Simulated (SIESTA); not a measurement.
**BP: equation of state with PBE**

Crystal: BP.

```xyz
2
Lattice="0.0000 2.2690 2.2690 2.2690 0.0000 2.2690 2.2690 2.2690 0.0000" Properties=species:S:1:pos:R:3 pbc="T T T"
P     3.4035    3.4035    3.4035
B     0.0000    0.0000    0.0000
```

| Property | Result |
| --- | --- |
| Program | SIESTA 5.4.2 |
| Task | equation of state |
| Functional | PBE |
| Potentials or basis | PseudoDojo 0.4 standard (PBE files) |
| Basis | TZ (energy shift 0.002 Ry) |
| Grid cutoff | 500 Ry |
| Energy shift | 0.002 Ry |
| k mesh | 10 × 10 × 10 |
| Occupations | fermi-dirac, width 0.05 eV |
| Spin | no spin polarisation |

| Property | Result |
| --- | --- |
| Equilibrium volume | 12.48 Å³/atom (rough: see the caveat) |
| Bulk modulus | 140 GPa (rough) |

Energy against volume, from the lowest point:
| volume (Å³/atom) | energy (meV/atom) |
| --- | --- |
| 10.981 | 95.18 |
| 11.214 | 65.71 |
| 11.448 | 42.34 |
| 11.682 | 24.51 |
| 11.915 | 11.77 |
| 12.149 | 3.73 |
| 12.383 | 0.00 |

All runs of the series together: 2.7 min on 1 thread of Arm Neoverse V1, with other jobs on the host.

Caveat: the basis has no polarisation orbitals; the minimum lies near or beyond the end of the volumes run; the basis of atomic orbitals isn't converged, which shifts pressures, moduli and gaps.
